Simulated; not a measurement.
Space group R-3m:H (No. 166). a = 3.555 Å, b = 3.555 Å, c = 17.124 Å, α = 90.00°, β = 90.00°, γ = 120.00°
```
atom site symmetry x y z
   Y    3b       -3m  0.6667  0.3333  0.8333
  Cu    3a       -3m  0.0000  0.0000  0.0000
   O    6c        3m  0.3333  0.6667  0.7734
```

Equation of state of this YCuO2 structure (not necessarily the ground state), with shape and atoms relaxed at each volume where symmetry leaves them free. All numbers below come from an electronic-structure code, DFT PBE, scalar-relativistic, plane waves, PAW.

Settings: cutoff 420 eV, Γ-centred mesh 9×9×9 on the computed 4-atom cell, Gaussian smearing of 0.02 eV; no spin polarisation.

```csv
V (Å³/atom),E − E(largest V) (meV/atom),P (GPa),gap on mesh (eV)
13.746,52.03,18.81,2.79
14.215,5.74,12.99,2.80
14.683,-24.75,7.99,2.81
15.152,-41.67,3.70,2.78
15.620,-46.97,0.01,2.68
16.089,-42.22,-3.17,2.58
16.558,-28.95,-5.87,2.49
17.182,0.00,-8.88,2.37
```

Fit a third-order Birch–Murnaghan equation to E(V).

V0 = 15.62 Å³/atom, B0 = 113 GPa, B0' = 4.1.

Wall times with 4 atoms in the input, where recorded: PBE fixed-volume relaxation (7 runs), 35 to 45 s each; PBE cell relaxation, 66 s. They ran on one thread (processor not recorded). Each time covers all that its run computed. The program was a development build.
